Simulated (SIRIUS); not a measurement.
# NbTe (P-6m2) in SIRIUS: reference runs

Reference runs on NbTe: the cell as given and a disturbed copy, and energy against volume gives the equilibrium volume and stiffness.

Program: SIRIUS, more than one build. These are calculated values, not measurements. Logs are shortened: lines on timing, memory, paths and dates and some standing lists are left out, and cuts for length are marked. The log counts tension as positive stress, the text compression.

## (1) The structure

Symmetry: P-6m2, No. 187, hexagonal system. Conventional cell: a = 3.703 Å, b = 3.703 Å, c = 3.694 Å, α = 90.00°, β = 90.00°, γ = 120.00°. Around Te (site symmetry -6m2) lie 6 Nb at 2.83 Å. Nb (site symmetry -6m2) is surrounded by 6 Te at 2.83 Å.

The cell comes from a database or a generator and needn't be the stable form of this composition.

## (2) Single point, PBEsol (atoms moved at random, drawn with an rms of 0.05 Å)

sirius.json

```json
{
  "control": {
    "processing_unit": "cpu",
    "verbosity": 2,
    "num_bands_to_print": 23,
    "print_forces": true,
    "print_stress": true
  },
  "parameters": {
    "electronic_structure_method": "pseudopotential",
    "xc_functionals": ["XC_GGA_X_PBE_SOL", "XC_GGA_C_PBE_SOL"],
    "gk_cutoff": 9.1,
    "pw_cutoff": 18.2,
    "ngridk": [8, 8, 7],
    "shiftk": [0, 0, 0],
    "smearing": "fermi_dirac",
    "smearing_width": 0.0018374661,
    "num_bands": 23,
    "num_mag_dims": 0,
    "num_dft_iter": 100,
    "energy_tol": 1e-08,
    "density_tol": 1e-06
  },
  "iterative_solver": {
    "type": "davidson",
    "min_tolerance": 1e-10
  },
  "mixer": {
    "type": "anderson",
    "beta": 0.7,
    "max_history": 8
  },
  "settings": {
    "tol_ne": 1e-10,
    "pseudo_grid_cutoff": 6.5
  },
  "unit_cell": {
    "lattice_vectors": [
      [6.997607437178, 0.0, 0.0],
      [-3.498803718589, 6.060105806385, 0.0],
      [0.0, 0.0, 6.98104703658]
    ],
    "atom_coordinate_units": "lattice",
    "atom_types": ["Te", "Nb"],
    "atom_files": {
      "Nb": "Nb.json",
      "Te": "Te.json"
    },
    "atoms": {
      "Te": [
        [0.665362, 0.329518, -0.005636]
      ],
      "Nb": [
        [0.000673, -0.002715, 0.506854]
      ]
    }
  }
}
```

Potentials or basis: PseudoDojo 0.4.1 PBEsol standard (scalar relativistic).

Run with:

```
upf_to_json Nb.upf
upf_to_json Te.upf
OMP_NUM_THREADS=1 sirius.scf --input=sirius.json --output=out.json --task=0
```

The program printed:

```text
[info] SIRIUS version : 7.12.0
[info] number of MPI ranks           : 1
[info] MPI grid                      : 1 1
[info] maximum number of OMP threads : 1
[fft] FFT context for density and potential
[fft] =====================================
[fft]   comm size                             : 1
[fft]   plane wave cutoff                     : 18.2
[fft]   grid size                             : 45 45 45   total : 91125
[fft]   grid limits                           : -22 22   -22 22   -22 22
[fft]   number of G-vectors within the cutoff : 15078
[fft]   local number of G-vectors             : 15078
[fft]   number of G-shells                    : 1540
[fft] FFT context for coarse grid
[fft] =====================================
[fft]   comm size                             : 1
[fft]   plane wave cutoff                     : 18.2
[fft]   grid size                             : 45 45 45   total : 91125
[fft]   grid limits                           : -22 22   -22 22   -22 22
[fft]   number of G-vectors within the cutoff : 15078
[fft]   local number of G-vectors             : 15078
[fft]   number of G-shells                    : 1540
[unit cell] lattice vectors
[unit cell]   a1 :       6.9976074372      0.0000000000      0.0000000000
[unit cell]   a2 :      -3.4988037186      6.0601058064      0.0000000000
[unit cell]   a3 :       0.0000000000      0.0000000000      6.9810470366
[unit cell] reciprocal lattice vectors
[unit cell]   b1 :       0.8979048001      0.5184055780     -0.0000000000
[unit cell]   b2 :       0.0000000000      1.0368111561      0.0000000000
[unit cell]   b3 :       0.0000000000     -0.0000000000      0.9000348048
[unit cell] unit cell volume :       296.03996628 [a.u.^3]
[unit cell] 1/sqrt(omega)    :         0.05811990
[unit cell] MT volume        :         0.00000000 ( 0.00%)
[unit cell] IT volume        :       296.03996628 (100.00%)
[unit cell] number of atom types : 2
[unit cell] type id : 0 symbol : Te mt_radius :  12.930000 num_atoms : 1
[unit cell] type id : 1 symbol : Nb mt_radius :  16.590000 num_atoms : 1
[unit cell] total number of atoms : 2
[unit cell] number of symmetry classes : 2
[unit cell] number of PAW atoms : 0
[unit cell] atom id  type id  class id             position                      vector_field
[unit cell] ------------------------------------------------------------------------------------------
[unit cell]      0        0        0      0.66536   0.32952  -0.00564      0.00000   0.00000   0.00000
[unit cell]      1        1        1      0.00067  -0.00271   0.50685      0.00000   0.00000   0.00000
[unit cell] atom id         position (Cartesian, a.u.)
[unit cell] ---------------------------------------------
[unit cell]      0       3.503023    1.996914   -0.039345
[unit cell]      1       0.014209   -0.016453    3.538372
[unit cell] class id : 0 atom id : 0
[unit cell] class id : 1 atom id : 1
[unit cell] minimum bond length:     5.273342
[unit cell] total number of pseudo wave-functions: 19
[sym] space group number   : 1
[sym] international symbol : P1
[sym] Hall symbol          : P 1
[sym] space group transformation matrix :
[sym]   0.0000  0.0000  1.0000
[sym]   1.0000  0.0000  0.0000
[sym]   0.0000  1.0000  0.0000
[sym] space group origin shift :
[sym]   0.0000  0.0000  0.0000
[sym] number of space group operations  : 1
[sym] number of magnetic group operations : 1
[sym] metric tensor error: 0.0000e+00
[sym] rotation matrix error: 3.3307e-16
[sym] symmetry operations
[... list of symmetry operations ...]
[atom type] label          : Te
[atom type] --------------------------------------------------------------------------------
[atom type] symbol         : Te
[atom type] name           :
[atom type] zn             : 16
[atom type] mass           : 0
[atom type] mt_radius      : 12.93
[atom type] num_mt_points  : 1294
[... 245 lines left out ...]
[find] Total energy                   :    -166.94408884 (Ha),    -333.88817769 (Ry)
[find] Free energy (E-TS)             :    -166.94451607 (Ha),    -333.88903214 (Ry)
[find] band gap (eV)                  :       0.00000000
[find] Efermi                         :       0.59020127
[find] iteration : 9, RMS (target) : 3.2150e-06 (1.0000e-06) , energy difference (target) : -1.0745e-08 (1.0000e-08)
[find] | SCF iteration  10 out of 100|
[diagonalize] iterative solver tolerance (occupied, empty): 3.21498e-07 3.21498e-07
[diagonalize] average number of iterations: 2.0885
[find] Total energy                   :    -166.94408884 (Ha),    -333.88817768 (Ry)
[find] Free energy (E-TS)             :    -166.94451607 (Ha),    -333.88903214 (Ry)
[find] band gap (eV)                  :       0.00000000
[find] Efermi                         :       0.59020157
[find] iteration : 10, RMS (target) : 1.5156e-06 (1.0000e-06) , energy difference (target) : 1.8729e-09 (1.0000e-08)
[find] bands are converged : true
[find] iterative solver converged : false
[find] +------------------------------+
[find] | SCF iteration  11 out of 100|
[find] +------------------------------+
[diagonalize] iterative solver tolerance (occupied, empty): 1.51556e-07 1.51556e-07
[diagonalize] average number of iterations: 2.09292
[diagonalize] Lowest band energies
[diagonalize] ik:    0   -1.450087   -0.808602   -0.808595   -0.808461   -0.808355   -0.808335   -0.576212   -0.568987   -0.568870    0.064725    0.473479    0.473805    0.477291    0.505273    0.595427    0.595927    0.678962    0.680411    0.691809    0.809554    0.850774    0.852200    1.042932
[diagonalize] ik:    1   -1.450040   -0.808612   -0.808537   -0.808433   -0.808386   -0.808328   -0.576034   -0.569734   -0.569057    0.071627    0.443885    0.476882    0.484986    0.494656    0.593923    0.616354    0.644972    0.667674    0.729094    0.805127    0.879932    0.884303    0.978527
[diagonalize] ik:    2   -1.449929   -0.808666   -0.808492   -0.808455   -0.808302   -0.808253   -0.575607   -0.571525   -0.569509    0.090381    0.392692    0.468065    0.484668    0.499565    0.589342    0.614999    0.647824    0.658008    0.748201    0.842904    0.899621    0.928617    0.947355
[diagonalize] ik:    3   -1.449817   -0.808767   -0.808527   -0.808443   -0.808196   -0.808107   -0.575179   -0.573297   -0.569959    0.113745    0.345213    0.453381    0.491410    0.496915    0.585122    0.624675    0.637400    0.690209    0.739844    0.828299    0.911577    0.948927    1.005087
[diagonalize] ik:    4   -1.449770   -0.808817   -0.808534   -0.808445   -0.808151   -0.808039   -0.575001   -0.574026   -0.570145    0.125769    0.324533    0.448278    0.492579    0.493746    0.583471    0.635360    0.644315    0.699984    0.730528    0.801790    0.914997    0.987569    0.995581
[diagonalize] ...
[diagonalize] ik:  221   -1.449687   -0.808759   -0.808650   -0.808472   -0.808172   -0.807820   -0.579019   -0.571852   -0.569382    0.129929    0.359498    0.400109    0.443603    0.527941    0.605743    0.625929    0.645750    0.723690    0.764368    0.817538    0.834794    0.946271    0.999293
[diagonalize] ik:  222   -1.449614   -0.808802   -0.808652   -0.808478   -0.808067   -0.807761   -0.578623   -0.572891   -0.569722    0.138229    0.366031    0.379695    0.431940    0.537188    0.628374    0.636614    0.655128    0.700379    0.732272    0.789168    0.818417    1.006466    1.012790
[diagonalize] ik:  223   -1.449614   -0.808803   -0.808654   -0.808474   -0.808068   -0.807761   -0.578624   -0.572888   -0.569724    0.138240    0.365152    0.380613    0.431974    0.537080    0.627796    0.636651    0.656713    0.699238    0.732242    0.788918    0.818730    1.003628    1.015831
[diagonalize] ik:  224   -1.449687   -0.808762   -0.808652   -0.808465   -0.808174   -0.807820   -0.579020   -0.571846   -0.569386    0.129944    0.359097    0.400520    0.443693    0.527937    0.605665    0.624843    0.647222    0.723664    0.763809    0.816617    0.835704    0.945720    1.000194
[diagonalize] ik:  225   -1.449790   -0.808710   -0.808656   -0.808455   -0.808294   -0.807917   -0.579576   -0.570342   -0.568926    0.120031    0.339820    0.440925    0.463325    0.533259    0.576913    0.618807    0.639409    0.699349    0.817255    0.842185    0.877468    0.907742    0.972639
[find] Charges and magnetic moments
[find] --------------------------------------------------------------------------------
[find] total charge          : 29.000000
[find] Energy
[find] --------------------------------------------------------------------------------
[find] valence_eval_sum               :     -10.06771059
[find] <rho|V^{XC}>                   :     -24.95421262
[find] <rho|E^{XC}>                   :     -37.43029196
[find] <mag|B^{XC}>                   :       0.00000000
[find] <rho|V^{H}>                    :      61.93788739
[find] one-electron contribution      :     -47.05138537 (Ha),     -94.10277073 (Ry)
[find] hartree contribution           :      30.96894369
[find] xc contribution                :     -37.43029196
[find] ewald contribution             :    -113.43135423
[find] PAW contribution               :       0.00000000
[find] smearing (-TS)                 :      -0.00042723
[find] SCF correction                 :      -0.00000098
[find] Total energy                   :    -166.94408884 (Ha),    -333.88817769 (Ry)
[find] Free energy (E-TS)             :    -166.94451607 (Ha),    -333.88903214 (Ry)
[find] band gap (eV)                  :       0.00000000
[find] Efermi                         :       0.59020116
[find] iteration : 11, RMS (target) : 5.8145e-07 (1.0000e-06) , energy difference (target) : -1.9241e-09 (1.0000e-08)
[find] bands are converged : false
[find] iterative solver converged : false
[find] converged after 12 SCF iterations!
[find] Charges and magnetic moments
[find] --------------------------------------------------------------------------------
[find] total charge          : 29.000000
[find] Energy
[find] --------------------------------------------------------------------------------
[find] valence_eval_sum               :     -10.06771059
[find] <rho|V^{XC}>                   :     -24.95421262
[find] <rho|E^{XC}>                   :     -37.43029196
[find] <mag|B^{XC}>                   :       0.00000000
[find] <rho|V^{H}>                    :      61.93788739
[find] one-electron contribution      :     -47.05138537 (Ha),     -94.10277073 (Ry)
[find] hartree contribution           :      30.96894369
[find] xc contribution                :     -37.43029196
[find] ewald contribution             :    -113.43135423
[find] PAW contribution               :       0.00000000
[find] smearing (-TS)                 :      -0.00042723
[find] SCF correction                 :      -0.00000098
[find] Total energy                   :    -166.94408884 (Ha),    -333.88817769 (Ry)
[find] Free energy (E-TS)             :    -166.94451607 (Ha),    -333.88903214 (Ry)
[find] band gap (eV)                  :       0.00000000
[find] Efermi                         :       0.59020116
[ground_state] === stress tensor components [kbar] ===
[ground_state] === stress_kin ===
[ground_state] -49967.487958    1.495386   -0.208312
[ground_state]     1.495386-49969.485502   -0.138822
[ground_state]    -0.208312   -0.138822-49682.524258
[ground_state] === stress_har ===
[ground_state] -8806.919458  -49.623272   -1.556117
[ground_state]   -49.623272-8740.626286   -1.036188
[ground_state]    -1.556117   -1.036188-13229.976373
[ground_state] === stress_ewald ===
[ground_state] 40267.775743  -94.546161   -3.902949
[ground_state]   -94.54616140394.075442   -2.598291
[ground_state]    -3.902949   -2.59829132068.374552
[ground_state] === stress_vloc ===
[ground_state]  -247.950621  142.272235    5.358441
[ground_state]   142.272235 -438.011719    3.567677
[ground_state]     5.358441    3.56767712128.477518
[ground_state] === stress_xc ===
[ground_state] -12242.226067   -0.040035   -0.003606
[ground_state]    -0.040035-12242.172562   -0.002402
[ground_state]    -0.003606   -0.002402-12243.928840
[ground_state] === stress_core ===
[ground_state] 20489.421098   -0.006087    0.001196
[ground_state]    -0.00608720489.429222    0.000796
[ground_state]     0.001196    0.00079620487.984190
[ground_state] === stress_nonloc ===
[ground_state] 10553.828370   -0.708545   -0.023590
[ground_state]    -0.70854510554.775319   -0.015635
[ground_state]    -0.023590   -0.01563510518.236493
[ground_state] === stress_us_nl ===
[ground_state] 10553.828370   -0.708545   -0.023590
[ground_state]    -0.70854510554.775319   -0.015635
[ground_state]    -0.023590   -0.01563510518.236493
[ground_state] === stress_total ===
[ground_state]    46.441106   -1.156480   -0.334939
[ground_state]    -1.156480   47.983914   -0.222864
[ground_state]    -0.334939   -0.222864   46.643284
[ground_state] ==== total Forces in Ha/bohr =====
[ground_state] atom:    0, force:       0.0009646      0.0006424      0.0083769
[ground_state] atom:    1, force:      -0.0009646     -0.0006428     -0.0083776
[ground_state] ==== ultrasoft contribution from Qij =====
[ground_state] atom:    0, force:       0.0000000      0.0000000      0.0000000
[ground_state] atom:    1, force:       0.0000000      0.0000000      0.0000000
[ground_state] ==== non-local contribution from Beta-projector =====
[ground_state] atom:    0, force:       0.0007747      0.0005167      0.0060795
[ground_state] atom:    1, force:       0.0003539      0.0002357      0.0057143
[ground_state] ==== contribution from local potential =====
[ground_state] atom:    0, force:      -0.0209932     -0.0139793     -0.4006805
[ground_state] atom:    1, force:       0.0199479      0.0132823      0.3894797
[ground_state] ==== contribution from core density =====
[ground_state] atom:    0, force:      -0.0000262     -0.0000176      0.0002839
[ground_state] atom:    1, force:      -0.0000571     -0.0000380     -0.0008779
[ground_state] ==== Ewald forces from ions =====
[ground_state] atom:    0, force:       0.0212094      0.0141227      0.4026937
[ground_state] atom:    1, force:      -0.0212094     -0.0141227     -0.4026937
[~DFT_ground_state] local op. applied: 134297
[~DFT_ground_state] evp. work count: 23689.5
[~DFT_ground_state] number of iterative solver steps: 6119
```

Run time: 5.5 min. Hardware: 1 thread of Intel Xeon Platinum 8375C at 2.90GHz (Ice Lake), shared host; peak memory 1.7 GiB.

What came out:

```yaml
Free_energy: -4542.7917 eV
Pressure: -4.7 GPa
Largest_force: 0.435 eV/Å
Band_gap_on_the_k_mesh: none (metal or under the smearing width)
```

Forces on the atoms (eV/Å):
```
Te   0.050  0.033  0.431
Nb  -0.050 -0.033 -0.431
```

Stress tensor (GPa, compression positive):
```
-4.64  0.12  0.03
 0.12 -4.80  0.02
 0.03  0.02 -4.66
```

Spin-orbit coupling is left out, which matters for the levels of Te.

(Part 1 of 3 ends here.)
